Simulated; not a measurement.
## Gradients around a point defect in WO3 with an O vacancy

Defect: an O vacancy, cell charge +2, 31 atoms; a supercell of WO3 (space group P4/nmm) built from a Materials Project structure (computed, not necessarily an observed phase), with the ions relaxed around the defect (PBE).

Space group C2/m (No. 12); a = 7.8890, b = 15.0614, c = 8.5012 Å, β = 117.65°.

| site | Wyckoff | site symmetry | x | y | z |
| --- | --- | --- | --- | --- | --- |
| W1 | 4i | m | 0.0942 | 0.5000 | 0.2425 |
| W2 | 4i | m | 0.6106 | 0.5000 | 0.2771 |
| W3 | 8j | 1 | 0.8387 | 0.2497 | 0.7510 |
| O9 | 4i | m | 0.8853 | 0.5000 | 0.2682 |
| O10 | 4i | m | 0.3641 | 0.5000 | 0.2048 |
| O11 | 8j | 1 | 0.6163 | 0.2536 | 0.7494 |
| O17 | 2b | 2/m | 0.0000 | 0.5000 | 0.0000 |
| O18 | 4f | -1 | 0.2500 | 0.2500 | 0.5000 |
| O20 | 8j | 1 | 0.3660 | 0.3801 | 0.7690 |
| O21 | 8j | 1 | 0.8710 | 0.3761 | 0.7473 |
| O24 | 4g | 2 | 0.5000 | 0.2465 | 0.0000 |
| O26 | 4i | m | 0.6998 | 0.5000 | 0.5096 |

One atom of each set is listed; the run and its k-mesh use a cell of 31 atoms with edges of 8.50, 8.50, 8.50 Å.

The vacancy sits at fractional position (0.5000, 0.5000, 0.0000).

The numbers come from a DFT calculation (PBE, plane waves and PAW, scalar-relativistic, 420 eV cutoff, Γ-centred 3×3×3 k-points, Fermi–Dirac smearing 0.01 eV, cell charge +2).

C_Q = eQV_zz/h, which is 24.18 MHz for Q = 1 b and V_zz = 10²¹ V/m²; η = (V_xx − V_yy)/V_zz.

Moments used: Q(17O) = -25.58 mb. A dash for C_Q marks nuclei without such a moment.

Q: List the sites by distance from the defect with their parameters.

A: The run is not spin-polarised.

```tsv
site	atoms alike	distance (Å)	to the next image (Å)	V_zz (10²¹ V/m²)	η	C_Q (MHz)
W2	2	2.10	6.60	46.6	0.87	–
O10	2	2.43	6.20	3.38	0.23	-2.09
O20	4	2.51	7.09	5.63	0.79	-3.48
O9	2	2.83	5.85	-4.08	0.38	2.52
O24	2	3.82	5.42	4.52	0.89	-2.80
O26	2	3.86	5.10	5.89	0.12	-3.64
O17	1	3.94	3.94	5.60	0.04	-3.46
W1	2	4.15	4.54	-31.8	0.63	–
W3	4	4.21	5.58	-15.65	0.12	–
O11	4	4.58	4.72	-1.42	0.78	0.879
O21	4	4.74	4.78	4.64	0.49	-2.87
O18	2	5.32	5.32	-4.89	0.82	3.03
```

In the pure host the sites of O and W aren't cubic and carry a gradient already, which isn't given here, so their values aren't the defect's effect alone.

The defect repeats with the cell of 31 atoms, so it feels its images. O17, W1, O11, O21 and O18 lie about as near to a second image as to the first, so V_zz and η there (zeros too) aren't those beside a lone defect. A uniform background compensates the cell's charge. Without spin–orbit coupling the gradients at and beside W can be off by some per cent, at some sites by more. Where η is near 1 the sign of V_zz means little.

The run behind this (31 atoms in its input) needed 7.3 min (wall time) on one thread of Intel Xeon Platinum 8488C (Sapphire Rapids), with a peak memory of 1.2 GiB. Command: `dft run input.yaml --threads 1 --pin off --max-ram 3072MiB --backend cpu --events-out ev --progress --plain --runs-dir out`. The machine was shared, and the program was a development build.
